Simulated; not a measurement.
# MnBr2: the effect of Hubbard term

Crystal: MnBr2.

```xyz
3
Lattice="1.9373 1.1185 6.6032 -1.9373 1.1185 6.6032 0.0000 -2.2369 6.6032" Properties=species:S:1:pos:R:3 pbc="T T T"
Br    0.0000    0.0000    5.0988
Br    0.0000    0.0000   14.7108
Mn    0.0000    0.0000    0.0000
```

The cell comes from a database or a generator and needn't be the stable form of this composition.

Alike in all runs:

```yaml
Program: an electronic-structure code
Task: band structure
Functional: r2SCAN
Potentials_or_basis: built-in PAW
Cutoff: "500 eV (not typed: the program's choice for these potentials)"
k_mesh: 8 × 8 × 8
Occupations: fermi-dirac, width 0.05 eV
Spin: collinear spin, ferromagnetic start
Starting_moments: "[0.0, 0.0, 4.0] μB"
Path: "[[\"G\", \"L\", \"B1\"], [\"B\", \"Z\", \"G\", \"X\"], [\"Q\", \"F\", \"P1\", \"Z\"], [\"L\", \"P\"]]"
Points_for_each_segment_of_the_path: 14
Hubbard_projectors: ortho-atomic (the default)
Double_counting: fll (the default)
```

Problem. One run gave: gap on the mesh 4.09 eV; pressure 1.3 GPa; largest force 0.22 eV/Å. Which Hubbard term did it use?
A. none
B. Mn d U = 2 eV
C. Mn d U = 5 eV
D. Mn d U = 4 eV
E. Mn d U = 6 eV

Solution. D.

```tsv
Hubbard term	gap on the mesh (eV)	pressure (GPa)	largest force (eV/Å)
none	2.60	-0.1	0.02
Mn d U = 1 eV	3.13	0.3	0.07
Mn d U = 2 eV	3.62	0.7	0.12
Mn d U = 3 eV	4.02	1.0	0.17
Mn d U = 4 eV	4.09	1.3	0.22
Mn d U = 5 eV	4.14	1.7	0.27
Mn d U = 6 eV	4.19	2.0	0.31
Mn d U = 8 eV	4.25	2.5	0.39
```

Caveats: the magnetic or orbital state may not be the lowest; the PAW data sets come from PBE, with cores solved anew for the run's functional, which leaves a small shift of forces and pressure.

A gap of «none» marks a metal or a gap under the smearing width.

Wall times with 3 atoms in the input: r2SCAN+U band structure (7 runs), 32 to 39 s each; r2SCAN band structure, 42 s. They ran on 2 threads of Intel Xeon Platinum 8259CL (Skylake/Cascade Lake). Launch command: `dft run input.yaml --threads 2 --pin off --max-ram 5632MiB --backend cpu --events-out ev --progress --plain --runs-dir out`. The times give a sense of scale, and aren't a controlled comparison. The hosts were shared with other jobs. The program was a development build.
